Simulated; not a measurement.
A first try at a band structure of PtPb, space group P6_3/mmc, using the Python package of the program (0.2.0).

`POSCAR`
```text
PtPb
1.0
   4.26000000    0.00000000    0.00000000
  -2.13000000    3.68926822    0.00000000
   0.00000000    0.00000000    5.47000000
Pt Pb
2 2
Direct
   0.33333333    0.66666667    0.25000000
   0.66666667    0.33333333    0.75000000
   0.00000000    0.00000000    0.00000000
   0.00000000    0.00000000    0.50000000
```

`ptpb_bands.py`
```python
'''Band structure of PtPb.'''

import logging
import sys

import dft as az
from ase.io import read
import numpy as np

logging.basicConfig(stream=sys.stdout, format='%(name)s: %(message)s')
logger = logging.getLogger('calc')
logger.setLevel(logging.INFO)


def main() -> None:
    atoms = read('POSCAR', format='vasp')
    cell = az.Crystal.from_ase(atoms)

    # vertices of the path, as fractions of the reciprocal vectors
    path = [
        ('G', (0.0, 0.0, 0.0)),
        ('M', (0.5, 0.0, 0.0)),
        ('K', (0.33333, 0.33333, 0.0)),
        ('G', (0.0, 0.0, 0.0)),
        ('A', (0.0, 0.0, 0.5)),
        ('L', (0.5, 0.0, 0.5)),
        ('H', (0.33333, 0.33333, 0.5)),
    ]
    base = (
        cell.calculation()
        .functional('r2SCAN')
        .basis(550)
        .kpoints(6, 6, 4)
        .occupations(az.OccupationsMethod.FERMI_DIRAC, width=0.1)
        .charge(-2)
        .scf(max_iterations=85)
        .band_structure([point for _, point in path], intervals=10)
        .scf(extra_bands=8)
        .stress()
    )
    history = []
    out = base.session().plan().execute(on_event=lambda event: history.append(event['data']['dr2_ev']) if event['event'] == 'scf_iter' else None)
    rep = out.report
    print('density residual by iteration (eV):', ' '.join(f'{value:.1e}' for value in history[:40]))

    energy = rep['free_energy_ev']
    logger.info('PtPb: {:.6f} eV = {:.6f} Ry = {:.6f} Ha'.format(energy, energy / 13.605693, energy / 27.211386))
    logger.info('Fermi level {:.4f} eV, {} k-points, {} symmetry operations'.format(rep['fermi_energy_ev'], rep['n_kpoints'], rep['n_symmetry_ops']))

    # principal values and the von Mises stress of the deviator
    principal = np.linalg.eigvalsh(np.array(rep['stress_gpa']))
    mises = np.sqrt(0.5 * sum((principal[i] - principal[i - 1]) ** 2 for i in range(3)))
    print('principal stresses (GPa, compression positive):', np.round(principal, 3))
    logger.info(f'mean {principal.mean():.3f} GPa, von Mises {mises:.3f} GPa, PV = {principal.mean() * rep["setup"]["cell_volume_ang3"] / 160.21766:.4f} eV')

    bands = out.band_structure()
    fermi = bands.fermi_energy_ev
    logger.info(f'zero of the bands: {fermi:.3f} eV, the Fermi level found on the SCF mesh')
    for spin, channel in enumerate(bands.channels):
        levels = channel.eigenvalues_ev - fermi
        crossing = [b for b in range(levels.shape[1]) if levels[:, b].min() < 0 < levels[:, b].max()]
        print(f'channel {spin}: bands that cross the Fermi level on this path:', [b + 1 for b in crossing] or 'none')
        shown = crossing or sorted(np.argsort(np.abs(levels).min(axis=0))[:2])
        for k, row in zip(bands.kpoints_frac, levels[:, shown]):
            print(f'{k[0]:7.3f} {k[1]:7.3f} {k[2]:7.3f}  ', ' '.join(f'{e:8.3f}' for e in row))


if __name__ == '__main__':
    main()
```

```console
$ python ptpb_bands.py
density residual by iteration (eV): 1.1e+01 6.1e+00 3.8e-02 7.2e-03 7.7e-04 6.7e-05 5.0e-06 3.2e-07 3.7e-08
calc: PtPb: -48881.456255 eV = -3592.720801 Ry = -1796.360401 Ha
calc: Fermi level 16.6872 eV, 21 k-points, 24 symmetry operations
principal stresses (GPa, compression positive): [ 6.012  6.012 33.456]
calc: mean 15.160 GPa, von Mises 27.443 GPa, PV = 8.1345 eV
calc: zero of the bands: 16.687 eV, the Fermi level found on the SCF mesh
channel 0: bands that cross the Fermi level on this path: [31, 32, 33, 34, 35]
  0.000   0.000   0.000     -2.551    0.850    2.220    2.220    4.356
  0.050  -0.000   0.000     -2.517    0.666    1.997    2.232    3.848
  0.100  -0.000   0.000     -2.432    0.194    1.497    2.155    3.625
  0.150   0.000   0.000     -2.328   -0.427    0.909    1.892    2.991
  0.200  -0.000   0.000     -2.237   -1.081    0.305    1.512    2.290
  0.250  -0.000   0.000     -2.210   -1.653   -0.283    1.076    1.648
  0.300   0.000   0.000     -2.202   -1.912   -0.841    0.625    1.071
  0.350  -0.000   0.000     -1.938   -1.883   -1.353    0.202    0.558
  0.400  -0.000   0.000     -1.948   -1.801   -1.565   -0.142    0.111
  0.450  -0.000   0.000     -2.143   -1.966   -1.271   -0.364   -0.258
  0.500  -0.000   0.000     -2.284   -1.976   -1.112   -0.441   -0.440
  0.483   0.033   0.000     -2.347   -1.969   -1.114   -0.410   -0.349
  0.467   0.067   0.000     -2.493   -1.950   -1.118   -0.323   -0.116
  0.450   0.100   0.000     -2.647   -1.920   -1.125   -0.184    0.186
  0.433   0.133   0.000     -2.771   -1.881   -1.133   -0.004    0.506
  0.417   0.167   0.000     -2.861   -1.837   -1.142    0.211    0.816
  0.400   0.200   0.000     -2.925   -1.791   -1.150    0.451    1.104
  0.383   0.233   0.000     -2.976   -1.749   -1.156    0.713    1.363
  0.367   0.267   0.000     -3.017   -1.714   -1.160    0.992    1.597
  0.350   0.300   0.000     -3.049   -1.691   -1.162    1.283    1.812
  0.333   0.333   0.000     -3.065   -1.683   -1.162    1.584    1.584
  0.300   0.300   0.000     -3.001   -1.712   -1.172    1.049    1.748
  0.267   0.267   0.000     -2.862   -1.775   -1.250    0.722    1.721
  0.233   0.233   0.000     -2.638   -1.835   -1.464    0.681    1.873
  0.200   0.200   0.000     -2.295   -1.859   -1.800    0.917    2.136
  0.167   0.167   0.000     -2.188   -1.830   -1.615    1.361    2.454
  0.133   0.133   0.000     -2.183   -1.262   -0.808    1.962    2.784
  0.100   0.100   0.000     -2.280   -0.620    0.154    2.689    2.762
  0.067   0.067   0.000     -2.400    0.044    1.115    2.448    3.403
  0.033   0.033   0.000     -2.507    0.610    1.903    2.266    3.775
  0.000   0.000   0.000     -2.551    0.850    2.220    2.220    4.356
  0.000   0.000   0.050     -2.519    0.850    2.218    2.218    4.237
  0.000   0.000   0.100     -2.419    0.851    2.214    2.214    3.969
  0.000   0.000   0.150     -2.243    0.853    2.209    2.209    3.687
  0.000   0.000   0.200     -1.982    0.860    2.203    2.203    3.391
  0.000   0.000   0.250     -1.625    0.874    2.199    2.199    3.070
  0.000   0.000   0.300     -1.176    0.895    2.201    2.201    2.781
  0.000   0.000   0.350     -0.651    0.922    2.213    2.213    2.542
  0.000   0.000   0.400     -0.091    0.942    2.238    2.238    2.383
  0.000   0.000   0.450      0.426    0.922    2.282    2.282    2.365
  0.000   0.000   0.500      0.780    0.780    2.351    2.351    2.351
  0.050  -0.000   0.500      0.622    0.622    2.192    2.192    2.298
  0.100  -0.000   0.500      0.227    0.227    2.085    2.085    2.155
  0.150   0.000   0.500     -0.270   -0.270    1.951    1.951    2.053
  0.200  -0.000   0.500     -0.785   -0.785    1.719    1.719    2.067
  0.250  -0.000   0.500     -1.269   -1.269    1.487    1.487    2.114
  0.300   0.000   0.500     -1.691   -1.691    1.275    1.275    2.190
  0.350  -0.000   0.500     -2.031   -2.031    1.097    1.097    2.282
  0.400  -0.000   0.500     -2.278   -2.278    0.963    0.963    2.375
  0.450  -0.000   0.500     -2.428   -2.428    0.881    0.881    2.445
  0.500  -0.000   0.500     -2.478   -2.478    0.853    0.853    2.471
  0.483   0.033   0.500     -2.470   -2.470    0.709    0.709    2.599
  0.467   0.067   0.500     -2.447   -2.447    0.378    0.378    2.869
  0.450   0.100   0.500     -2.412   -2.412   -0.020   -0.020    3.123
  0.433   0.133   0.500     -2.370   -2.370   -0.430   -0.430    3.310
  0.417   0.167   0.500     -2.324   -2.324   -0.827   -0.827    3.447
  0.400   0.200   0.500     -2.277   -2.277   -1.198   -1.198    3.559
  0.383   0.233   0.500     -2.231   -2.231   -1.531   -1.531    3.653
  0.367   0.267   0.500     -2.188   -2.188   -1.810   -1.810    3.727
  0.350   0.300   0.500     -2.150   -2.150   -2.011   -2.011    3.776
  0.333   0.333   0.500     -2.131   -2.131   -2.091   -2.091    3.794
```

The script ran to its end, but the result can't be trusted. Why?

The fault: the net charge is wrong for this system. The change:

Script `ptpb_bands.py`:
```python
'''Band structure of PtPb.'''

import logging
import sys

import dft as az
from ase.io import read
import numpy as np

logging.basicConfig(stream=sys.stdout, format='%(name)s: %(message)s')
logger = logging.getLogger('calc')
logger.setLevel(logging.INFO)


def main() -> None:
    atoms = read('POSCAR', format='vasp')
    cell = az.Crystal.from_ase(atoms)

    # vertices of the path, as fractions of the reciprocal vectors
    path = [
        ('G', (0.0, 0.0, 0.0)),
        ('M', (0.5, 0.0, 0.0)),
        ('K', (0.33333, 0.33333, 0.0)),
        ('G', (0.0, 0.0, 0.0)),
        ('A', (0.0, 0.0, 0.5)),
        ('L', (0.5, 0.0, 0.5)),
        ('H', (0.33333, 0.33333, 0.5)),
    ]
    base = (
        cell.calculation()
        .functional('r2SCAN')
        .basis(550)
        .kpoints(6, 6, 4)
        .occupations(az.OccupationsMethod.FERMI_DIRAC, width=0.1)
        .scf(max_iterations=85)
        .band_structure([point for _, point in path], intervals=10)
        .scf(extra_bands=8)
        .stress()
    )
    history = []
    out = base.session().plan().execute(on_event=lambda event: history.append(event['data']['dr2_ev']) if event['event'] == 'scf_iter' else None)
    rep = out.report
    print('density residual by iteration (eV):', ' '.join(f'{value:.1e}' for value in history[:40]))

    energy = rep['free_energy_ev']
    logger.info('PtPb: {:.6f} eV = {:.6f} Ry = {:.6f} Ha'.format(energy, energy / 13.605693, energy / 27.211386))
    logger.info('Fermi level {:.4f} eV, {} k-points, {} symmetry operations'.format(rep['fermi_energy_ev'], rep['n_kpoints'], rep['n_symmetry_ops']))

    # principal values and the von Mises stress of the deviator
    principal = np.linalg.eigvalsh(np.array(rep['stress_gpa']))
    mises = np.sqrt(0.5 * sum((principal[i] - principal[i - 1]) ** 2 for i in range(3)))
    print('principal stresses (GPa, compression positive):', np.round(principal, 3))
    logger.info(f'mean {principal.mean():.3f} GPa, von Mises {mises:.3f} GPa, PV = {principal.mean() * rep["setup"]["cell_volume_ang3"] / 160.21766:.4f} eV')

    bands = out.band_structure()
    fermi = bands.fermi_energy_ev
    logger.info(f'zero of the bands: {fermi:.3f} eV, the Fermi level found on the SCF mesh')
    for spin, channel in enumerate(bands.channels):
        levels = channel.eigenvalues_ev - fermi
        crossing = [b for b in range(levels.shape[1]) if levels[:, b].min() < 0 < levels[:, b].max()]
        print(f'channel {spin}: bands that cross the Fermi level on this path:', [b + 1 for b in crossing] or 'none')
        shown = crossing or sorted(np.argsort(np.abs(levels).min(axis=0))[:2])
        for k, row in zip(bands.kpoints_frac, levels[:, shown]):
            print(f'{k[0]:7.3f} {k[1]:7.3f} {k[2]:7.3f}  ', ' '.join(f'{e:8.3f}' for e in row))


if __name__ == '__main__':
    main()
```

The mended script runs so:

`python ptpb_bands.py` gives:
```text
density residual by iteration (eV): 2.0e-01 1.0e-01 2.5e-03 2.6e-05 5.2e-06 1.7e-07 1.0e-09
calc: PtPb: -48913.717808 eV = -3595.091982 Ry = -1797.545991 Ha
calc: Fermi level 15.6113 eV, 21 k-points, 24 symmetry operations
principal stresses (GPa, compression positive): [ 2.548  2.548 30.068]
calc: mean 11.722 GPa, von Mises 27.520 GPa, PV = 6.2895 eV
calc: zero of the bands: 15.611 eV, the Fermi level found on the SCF mesh
channel 0: bands that cross the Fermi level on this path: [31, 32, 33, 34]
  0.000   0.000   0.000     -1.527    2.160    3.379    3.379
  0.050  -0.000   0.000     -1.499    1.918    3.174    3.466
  0.100  -0.000   0.000     -1.426    1.367    2.699    3.475
  0.150   0.000   0.000     -1.333    0.695    2.127    3.206
  0.200  -0.000   0.000     -1.247    0.005    1.535    2.794
  0.250  -0.000   0.000     -1.211   -0.608    0.956    2.335
  0.300   0.000   0.000     -1.271   -0.918    0.411    1.872
  0.350  -0.000   0.000     -0.941   -0.941   -0.086    1.442
  0.400  -0.000   0.000     -0.935   -0.615   -0.508    1.089
  0.450  -0.000   0.000     -0.935   -0.813   -0.326    0.856
  0.500  -0.000   0.000     -0.937   -0.930   -0.186    0.775
  0.483   0.033   0.000     -1.022   -0.930   -0.187    0.834
  0.467   0.067   0.000     -1.236   -0.911   -0.190    0.918
  0.450   0.100   0.000     -1.478   -0.882   -0.194    1.052
  0.433   0.133   0.000     -1.688   -0.843   -0.199    1.228
  0.417   0.167   0.000     -1.845   -0.799   -0.204    1.439
  0.400   0.200   0.000     -1.952   -0.754   -0.208    1.678
  0.383   0.233   0.000     -2.025   -0.711   -0.211    1.939
  0.367   0.267   0.000     -2.076   -0.676   -0.211    2.217
  0.350   0.300   0.000     -2.110   -0.653   -0.209    2.510
  0.333   0.333   0.000     -2.123   -0.645   -0.208    2.813
  0.300   0.300   0.000     -2.066   -0.676   -0.224    2.281
  0.267   0.267   0.000     -1.916   -0.746   -0.316    1.969
  0.233   0.233   0.000     -1.665   -0.816   -0.541    1.944
  0.200   0.200   0.000     -1.292   -0.881   -0.834    2.191
  0.167   0.167   0.000     -1.172   -0.798   -0.461    2.647
  0.133   0.133   0.000     -1.193   -0.199    0.410    3.260
  0.100   0.100   0.000     -1.288    0.481    1.384    3.998
  0.067   0.067   0.000     -1.398    1.198    2.334    3.784
  0.033   0.033   0.000     -1.490    1.848    3.087    3.513
  0.000   0.000   0.000     -1.527    2.160    3.379    3.379
  0.000   0.000   0.050     -1.492    2.161    3.379    3.379
  0.000   0.000   0.100     -1.383    2.166    3.380    3.380
  0.000   0.000   0.150     -1.192    2.174    3.384    3.384
  0.000   0.000   0.200     -0.907    2.188    3.390    3.390
  0.000   0.000   0.250     -0.521    2.209    3.401    3.401
  0.000   0.000   0.300     -0.038    2.236    3.421    3.421
  0.000   0.000   0.350      0.518    2.264    3.452    3.452
  0.000   0.000   0.400      1.107    2.279    3.499    3.499
  0.000   0.000   0.450      1.657    2.238    3.564    3.564
  0.000   0.000   0.500      2.055    2.055    3.653    3.653
  0.050  -0.000   0.500      1.895    1.895    3.465    3.465
  0.100  -0.000   0.500      1.483    1.483    3.339    3.339
  0.150   0.000   0.500      0.952    0.952    3.238    3.238
  0.200  -0.000   0.500      0.393    0.393    2.998    2.998
  0.250  -0.000   0.500     -0.140   -0.140    2.758    2.758
  0.300   0.000   0.500     -0.613   -0.613    2.538    2.538
  0.350  -0.000   0.500     -1.000   -1.000    2.354    2.354
  0.400  -0.000   0.500     -1.282   -1.282    2.216    2.216
  0.450  -0.000   0.500     -1.452   -1.452    2.131    2.131
  0.500  -0.000   0.500     -1.508   -1.508    2.102    2.102
  0.483   0.033   0.500     -1.501   -1.501    1.951    1.951
  0.467   0.067   0.500     -1.482   -1.482    1.603    1.603
  0.450   0.100   0.500     -1.452   -1.452    1.184    1.184
  0.433   0.133   0.500     -1.415   -1.415    0.749    0.749
  0.417   0.167   0.500     -1.374   -1.374    0.322    0.322
  0.400   0.200   0.500     -1.331   -1.331   -0.084   -0.084
  0.383   0.233   0.500     -1.289   -1.289   -0.458   -0.458
  0.367   0.267   0.500     -1.251   -1.251   -0.783   -0.783
  0.350   0.300   0.500     -1.227   -1.227   -1.024   -1.024
  0.333   0.333   0.500     -1.237   -1.237   -1.102   -1.102
```

What to keep in mind:
- Total energies depend on the potentials; only differences at equal settings carry meaning. A total without «per atom» is that of the cell as typed.
- For a metal this k-point mesh is coarse: on a finer one energies can move by several to tens of meV an atom and pressures by half a GPa or more, differences at one mesh by less.
- An absolute Fermi energy rests on an arbitrary zero of the periodic potential and has no direct meaning.
- Spin-orbit coupling, which matters for elements this heavy, is left out.
- At these settings the cell as given stands under about 12 GPa, so it isn't at this functional's equilibrium volume.
- The structure is a deposited one; some such entries were measured under pressure or heat, so a shift against it needn't be the functional's error alone.
- Gaps and levels are Kohn-Sham values on a finite set of k-points, without spin-orbit coupling.
- Wall time of the script: 24 s on 1 thread of Arm Neoverse V2 (shared host), peak memory 0.76 GiB.

(Lines on the test bed's own set-up are left out of the output.)
